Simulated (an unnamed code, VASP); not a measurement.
K in VASP and in the unnamed code

Contents of INCAR:

```
SYSTEM = K
PREC = Accurate
ENCUT = 600
EDIFF = 1E-6
ISMEAR = -1
SIGMA = 0.05
LREAL = .False.
LASPH = .True.
NELM = 80
ALGO = Fast
ISIF = 3
LWAVE = .False.
LCHARG = .False.
GGA = CA
IBRION = 2
NSW = 60
EDIFFG = -0.01
```

File KPOINTS:

```
regular mesh
0
Gamma
  7 7 7
  0 0 0
```

POSCAR

```
K
1.0
   -2.6975585167      2.6975585167      2.6975585167
    2.6975585167     -2.6975585167      2.6975585167
    2.6975585167      2.6975585167     -2.6975585167
K
1
Direct
    0.0000000000      0.0000000000      0.0000000000
```

Contents of input.yaml:

```yaml
crystal:
  lattice:
    - [-2.6975585167, 2.6975585167, 2.6975585167]
    - [2.6975585167, -2.6975585167, 2.6975585167]
    - [2.6975585167, 2.6975585167, -2.6975585167]
  atoms:
    - { symbol: K, position: [0.0, 0.0, 0.0] }
hamiltonian:
  xc: lda
  pseudopotentials: { kind: paw }
kpoints:
  mp_grid: { grid: [7, 7, 7] }
scf:
  occupations: { method: fermi_dirac, width: 0.05 }
output:
  forces: true
  stress: true
  eigenvalues: true
relax:
  f_tol: 0.01
  max_steps: 40
  cell: { stress_tol: 0.05 }
```

Alike in both runs: task relaxation of cell and atoms; functional LDA; k mesh 7 × 7 × 7; occupations fermi-dirac, width 0.05 eV; no spin polarisation.

|  | VASP | unnamed code |
| --- | --- | --- |
| version | VASP 6.6.1 | unnamed code |
| potentials or method | VASP PAW LDA potentials, release 64 (K_sv) | unnamed-code PAW |
| plane-wave cutoff (eV) | 600 | 420 |
| valence electrons in the cell | 9 | 9 |

|  | VASP | unnamed code | unnamed code less VASP |
| --- | --- | --- | --- |
| gap on the k mesh at the Fermi level, each at its own relaxed structure (eV) | none | none | - |
| relaxed volume (Å³/atom) | 63.81 | 64.08 | +0.267 |
| relaxed cell length with the largest relative difference (Å) | 4.360 | 4.366 | +0.0061 |
| energy change over the relaxation (meV/atom) | -33 | -33 | +0.3 |

A gap of «none» marks a metal or a gap that the smearing closes.

Caveats: the volume moved by over 15 %; the plane-wave basis is chosen anew once the cell has moved, so the energies of steps on either side of that aren't comparable (unnamed code); the PAW data sets come from PBE, with cores solved anew for the run's functional, which leaves a small shift of forces and pressure (unnamed code).

Cost of the runs:

|  | VASP | unnamed code |
| --- | --- | --- |
| wall time | not given | 2.9 s |
| run on | 1 core | 2 threads |
| processor | Intel Xeon Platinum 8259CL (Skylake/Cascade Lake) | Arm Neoverse V2 |
| launch command | `mpirun -np 1 vasp_std > vasp.out` | `dft run input.yaml --threads 2 --pin off --max-ram 5632MiB --backend cpu --events-out ev --progress --plain --runs-dir out` |

Each time is that of a single run on a shared host, so it is rough. The unnamed code's time covers its whole relaxation, of 6 steps. The unnamed code was a development build. These times show the scale of the cost.
